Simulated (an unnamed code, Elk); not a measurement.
Deep levels in ZrS

```xyz
4
Lattice="3.5877 0.0000 0.0000 0.0000 3.5877 0.0000 0.0000 0.0000 5.5991" Properties=species:S:1:pos:R:3 pbc="T T T"
Zr    0.0000    1.7939    4.5736
Zr    1.7939    0.0000    1.0254
S     0.0000    1.7939    1.6905
S     1.7939    0.0000    3.9086
```

Atoms are numbered in the order listed.

Structure from Materials Project entry mp-7859 (possibly hypothetical), not relaxed further.

These are results of DFT, PBE, all-electron APW+lo, Dirac cores, scalar-relativistic bands in Elk 11.2.3 with local patches, not measurements.

Numerical set-up: a Γ-centred 8×8×5 k mesh, Fermi–Dirac smearing of 0.0544 eV, R·Kmax = 8 on the mean sphere radius, lmax = 10, no spin polarisation; Elk's stock basis has no local orbital for empty d or f shells, so empty levels can lie too high; the unnamed code's LAPW agrees with Elk's plain run of this crystal in finding no gap (where the two part, Elk's levels and gaps are left out).

Levels are Kohn–Sham eigenvalues in eV below the Fermi level. Cores are solved by the Dirac equation on point nuclei, without Breit or QED terms; the bands are scalar-relativistic. These are initial-state values: measured binding energies are usually larger (except deep s levels of the heaviest atoms), while splittings and shifts carry over better.

Zr1 (sphere radius 2.47 bohr, 37.69 e inside): 1s 17812.5, 2s 2463.4, 2p1/2 2254.6, 2p3/2 2168.7, 3s 399.61, 3p1/2 321.86, 3p3/2 308.19, 3d3/2 171.16, 3d5/2 168.66

(1) List the core levels of S3.

(2) What are the spin–orbit splittings of the core shells of Zr1?

Results:

(1) 1s 2400.9, 2s 207.05, 2p1/2 152.67, 2p3/2 151.41.

(2) 2p 85.9 eV, 3p 13.7 eV, 3d 2.5 eV.

Wall-clock with 4 atoms in the input: unnamed code, 87 s, on one thread (processor not recorded). The unnamed code was a development build.
